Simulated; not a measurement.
# CsLiWO4: the band gap up the ladder of functionals

One table from this session's results is given with a row withheld; the runs are named, their logs left out.

The runs shown are made with an electronic-structure code. PAW datasets, plane waves. Spin-unpolarised throughout; all numbers are computed.

### The cell

The cell was relaxed beforehand with r2SCAN.

It is tetragonal, I-4 (No. 82); conventional cell a = 5.921 Å, c = 8.234 Å, 20.62 Å³ an atom. Around Cs lie 8 O at 3.18–3.42 Å and 4 Li at 3.61 Å; around Li lie 4 O at 1.91 Å; around W lie 4 O at 1.78 Å; around O lie 1 W at 1.78 Å and 1 Li at 1.91 Å.

The structure in full:

```cif
data_structure
_symmetry_space_group_name_H-M 'P 1'
_symmetry_Int_Tables_number 1
_cell_length_a 5.8718
_cell_length_b 5.8718
_cell_length_c 5.8718
_cell_angle_alpha 119.445
_cell_angle_beta 119.445
_cell_angle_gamma 90.963
_cell_volume 144.33
loop_
_atom_site_label
_atom_site_type_symbol
_atom_site_fract_x
_atom_site_fract_y
_atom_site_fract_z
_atom_site_occupancy
Cs1 Cs 0.00000 0.00000 0.00000 1
Li1 Li 0.75000 0.25000 0.50000 1
W1 W 0.50000 0.50000 0.00000 1
O1 O 0.61193 0.44039 0.30139 1
O2 O 0.13899 0.31054 0.69861 1
O3 O 0.55961 0.86101 0.17155 1
O4 O 0.68946 0.38807 0.82845 1
```

Set-up of the first run:

Contents of input.yaml:

```yaml
crystal:
  lattice:
    - [-2.9604785415, 2.9604785415, 4.1169416962]
    - [2.9604785415, -2.9604785415, 4.1169416962]
    - [2.9604785415, 2.9604785415, -4.1169416962]
  atoms:
    - { symbol: Cs, position: [0.0, 0.0, 0.0] }
    - { symbol: Li, position: [0.75, 0.25, 0.5] }
    - { symbol: W, position: [0.5, 0.5, 0.0] }
    - { symbol: O, position: [0.6119326789, 0.4403862266, 0.301394681] }
    - { symbol: O, position: [0.1389915456, 0.3105379979, 0.698605319] }
    - { symbol: O, position: [0.5596137734, 0.8610084544, 0.1715464523] }
    - { symbol: O, position: [0.6894620021, 0.3880673211, 0.8284535477] }
kpoints:
  mp_grid: { grid: [6, 6, 6] }
  band_path:
    path:
      - [[0.0, 0.0, 0.0], [-1.558365409881e-17, 1.558365409881e-17, 0.5], [0.25, 0.25, 0.25], [-5.826861125352e-17, 0.5, 5.826861125352e-17], [0.0, 0.0, 0.0], [0.5, 0.5, -0.5], [0.3792749595471, 0.6207250404529, -0.3792749595471]]
      - [[-0.3792749595471, 0.3792749595471, 0.3792749595471], [0.0, 0.0, 0.0]]
      - [[-1.558365409881e-17, 1.558365409881e-17, 0.5], [-0.2585499190942, 0.2585499190942, 0.5]]
      - [[0.5, 0.5, -0.2585499190942], [0.5, 0.5, -0.5]]
    npoints: 10
hamiltonian:
  xc: pbe
scf:
  occupations: { method: fermi_dirac, width: 0.02 }
  n_extra_bands: 5
output:
  forces: true
  stress: true
  eigenvalues: true
  write_density: true
  write_potential: true
  elf: true
  volumetric_format: npy
```

Run with:

```
> dft run input.yaml --threads 4 --pin off --max-ram 5529MiB --backend cpu --events-out ev --progress --plain --runs-dir out
```

Among the steps run: PBE band path; r2SCAN; HSE06 at the same geometry; PBE+SOC; PBE0 at the same geometry.

One of the session's tables, all rows but one given; the rest of the session is left out.

| level | gap (eV) |
| --- | --- |
| PBE | 4.82 |
| r2SCAN | 5.32 |
| HSE06 | 6.26 |
| PBE+SOC | 4.82 |
| PBE0 | ? |

Estimate the missing values for PBE0.

The run gave: gap (eV): 7.01. In the column «gap (eV)» it is the highest.

Meshes: PBE 6×6×6, r2SCAN 6×6×6, HSE06 4×4×4, PBE+SOC 6×6×6, PBE0 4×4×4

What this shows: The gap runs from 4.82 eV (PBE+SOC) to 7.01 eV (PBE0). Against HSE06, PBE is short by 1.44 eV, at 77 % of it, and r2SCAN 85 %. PBE0 lies 0.75 eV above HSE06, which differs from it by screening the long-range exchange.

Limits of these values: Warnings in the runs' records: xc potential rough in thin density, stress exchange threshold loose, stress scf threshold loose.

Run times: 5 timed runs behind this (inputs of 7 atoms) needed 7.7 s to 1.9 min of wall time each (median 33 s), on 4 threads of Arm Neoverse V2. Among them: PBE band structure, 7.7 s; r2SCAN single point, 13 s; PBE0 single point, 97 s; HSE06 single point, 1.9 min. The times give a sense of scale, and aren't a controlled comparison. The hosts were shared with other jobs. The program was a development build.
